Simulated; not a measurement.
TaTi under changes of volume

One of the cells (17.573 Å³/atom); the others are scaled copies at fixed shape and fractional positions:

```xyz
2
Lattice="1.6329 -2.2975 0.0000 1.6329 2.2975 0.0000 0.0000 0.0000 4.6841" Properties=species:S:1:pos:R:3 pbc="T T T"
Ta    0.0000    0.0000    0.0000
Ti    1.6329    0.0000    2.3421
```

The cell comes from a database or a generator and needn't be the stable form of this composition.

```yaml
Program: an electronic-structure code
Functional: PBEsol
Potentials_or_basis: all-electron LAPW, scalar-relativistic
Cutoff: 294 eV (chosen from the basis error)
Basis_error_allowed: 0.0005 eV/atom
k_mesh: 10 × 10 × 6
Occupations: fermi-dirac, width 0.05 eV
Spin: no spin polarisation
```

| volume (Å³/atom) | energy over the lowest point (meV/atom) | pressure (GPa) |
| --- | --- | --- |
| 16.518 | ? | ? |
| 16.870 | 0.21 | 1.8 |
| 17.221 | 0.00 | -1.4 |
| 17.573 | 6.51 | -4.4 |
| 17.924 | 19.17 | -7.1 |
| 18.276 | 37.48 | -9.6 |
| 18.627 | 60.96 | -11.8 |

**Question.** What does the run at 16.518 Å³/atom give?

**Answer.** Energy over the lowest point 7.71 meV/atom; pressure 5.3 GPa.

Worked out: A Birch-Murnaghan fit of order 3 (a polynomial in V^(-2/3)) to the other rows has its minimum at 17.05 Å³/atom with B0 = V·E''(V) = 154 GPa and B' = 3.2 at fixed shape and positions, which overstates the stiffness. It gives 7.74 meV/atom at 16.518 Å³/atom, against the run's 7.71, and -dE/dV = 5.2 GPa, against 5.3.

Energies are extrapolated to zero smearing.

Cost: 7 timed runs behind this (PBEsol single point; inputs of 2 atoms) took 54 to 58 s of wall time each (median 56 s), on one thread of Arm Neoverse V1. Launch command: `dft run input.yaml --threads 1 --pin off --max-ram 3072MiB --backend cpu --events-out ev --progress --plain --runs-dir out`. The hosts were shared with other jobs. The program was a development build.
